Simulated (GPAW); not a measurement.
Crystal: HoSe.

```
Ho Se
1.0
     0.00000    2.84000    2.84000
     2.84000    0.00000    2.84000
     2.84000    2.84000    0.00000
Ho Se
1 1
Cartesian
  0.0000 0.0000 0.0000
  2.8400 2.8400 2.8400
```

```yaml
Program: GPAW 26.7.0
Task: relaxation of cell and atoms
Functional: PBE
Dispersion: D4
Potentials_or_basis: GPAW PAW data sets (gpaw-data 1.2.1)
Cutoff: 800 eV
Basis: pw
k_mesh: 6 × 6 × 6
Occupations: fermi-dirac, width 0.05 eV
Spin: collinear spin, ferromagnetic start
Starting_moments: "[4.0, 0.0] μB"
```

At the start: pressure 3.6 GPa; volume 22.91 Å³/atom.

Q: Where does the relaxation end?

A: Over 4 steps the energy falls by 11.7 meV/atom and the volume is 24.11 Å³/atom (+5.3 %); space group Fm-3m (No. 225, to 0.05 Å); moment 3.30 μB per cell.

The path:
| step | energy change (eV) | largest force (eV/Å) | pressure (GPa) | volume (Å³) |
| --- | --- | --- | --- | --- |
| 1 | 0.0000 | 0.0000 | 3.61 | 45.81 |
| 2 | -0.0096 | 0.0000 | 2.76 | 46.32 |
| 3 | -0.0235 | 0.0000 | 0.16 | 48.11 |
| 4 | -0.0234 | 0.0000 | 0.01 | 48.22 |

Final structure:
```
Ho Se
1.0
     0.00000    2.88887    2.88887
     2.88887    0.00000    2.88887
     2.88887    2.88887    0.00000
Ho Se
1 1
Direct
  0.00000 0.00000 0.00000
  0.50000 0.50000 0.50000
```

Caveat: one-centre terms of the f shell are cut off; the magnetic or orbital state may not be the lowest; each step starts from the last one's moments, so a moment once lost doesn't come back; the real-space grid changes only in steps as the cell moves; without U or exact exchange the f levels are misplaced, which can close gaps and shift moments and volumes; pairwise dispersion overbinds metals, which lowers pressure and volume.

The PBE+D4 cell relaxation behind this (2 atoms in its input) took 8.6 min of wall time on one thread of Arm Neoverse V1. The host was shared, so the time is rough.
